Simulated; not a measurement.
Write the native input for the program that does the following.

```
Task                : relaxation of cell and atoms
Functional          : PBEsol
Potentials or basis : all-electron LAPW, scalar-relativistic
Basis error allowed : 0.001 eV/atom
k mesh              : 7 × 7 × 7
Occupations         : fermi-dirac, width 0.05 eV
Spin                : no spin polarisation
Target pressure     : 10 GPa
```

TlCl:

```
Tl Cl
1.0
     3.83400    0.00000    0.00000
     0.00000    3.83400    0.00000
     0.00000    0.00000    3.83400
Tl Cl
1 1
Direct
  0.00000 0.00000 0.00000
  0.50000 0.50000 0.50000
```

One way to write it, as run:

input.yaml

```yaml
crystal:
  lattice:
    - [3.834, 0.0, 0.0]
    - [0.0, 3.834, 0.0]
    - [0.0, 0.0, 3.834]
  atoms:
    - { symbol: Tl, position: [0.0, 0.0, 0.0] }
    - { symbol: Cl, position: [0.5, 0.5, 0.5] }
kpoints:
  mp_grid: { grid: [7, 7, 7] }
scf:
  occupations: { method: fermi_dirac, width: 0.05 }
hamiltonian:
  xc: pbesol
  pseudopotentials: { kind: all_electron, lapw: { basis_error: 0.001 } }
output:
  forces: true
  stress: true
relax:
  f_tol: 0.005
  max_steps: 60
  cell: { p_target: 10 }
```

Potentials or basis: all-electron LAPW, scalar-relativistic.

Command:

```sh
$ dft run input.yaml --threads 1 --pin off --max-ram 3072MiB --backend cpu --events-out ev --progress --plain --runs-dir out
```

Results of the run:

| Quantity | Value |
| --- | --- |
| Relaxed volume | 21.93 Å³/atom |
| Relaxed cell | a = 3.527 Å, b = 3.527 Å, c = 3.527 Å, α = 90.00°, β = 90.00°, γ = 90.00° |
| Space group after relaxing (to 0.05 Å) | Pm-3m (No. 221) |
| Energy change on relaxing (the enthalpy is what falls) | +116.9 meV/atom |
| Ionic steps | 6 |
| Pressure after relaxing | 10.0 GPa |
| Band gap on the k mesh | 1.86 eV |

Caveat: the volume moved by over 15 %; spin-orbit coupling is left out, which as a rule narrows the gap of such compounds by several tenths of an eV; an odd mesh through Γ misses points on the zone boundary, where band edges often lie.

Run time: 32 s on 1 thread of Arm Neoverse N1, on a shared host, peak memory 0.27 GiB.
